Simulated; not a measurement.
Ge2Mo: equation of state with PBE

Ge2Mo:

```
CELL_PARAMETERS angstrom
-1.66010 1.66010 4.09319
1.66010 -1.66010 4.09319
1.66010 1.66010 -4.09319
ATOMIC_POSITIONS crystal
Mo 0.00000 0.00000 0.00000
Ge 0.33833 0.33833 0.00000
Ge 0.66167 0.66167 0.00000
```

The cell comes from a database or a generator and needn't be the stable form of this composition.

```json
{
  "Program": "unnamed code",
  "Task": "equation of state",
  "Functional": "PBE",
  "Potentials or basis": "all-electron LAPW, scalar-relativistic",
  "Basis error allowed": "0.001 eV/atom",
  "k mesh": "11 × 11 × 11",
  "Occupations": "fermi-dirac, width 0.05 eV",
  "Spin": "no spin polarisation"
}
```

| Quantity | Value |
| --- | --- |
| Equilibrium volume | 15.39 Å³/atom |
| Bulk modulus at fixed shape and positions | 164 GPa |
| Pressure derivative of the bulk modulus | 4.7 |

Energy against volume, from the lowest point:
| volume (Å³/atom) | energy (meV/atom) |
| --- | --- |
| 14.138 | 60.92 |
| 14.439 | 33.72 |
| 14.740 | 15.09 |
| 15.041 | 4.13 |
| 15.341 | 0.00 |
| 15.642 | 2.01 |
| 15.943 | 9.47 |

All runs of the series together: 4.5 min on 2 threads of Arm Neoverse V1, with other jobs on the host.

Caveat: the cell was scaled at fixed shape and fractional positions, which overstates the stiffness of a crystal with free parameters, most of all of layers and chains.
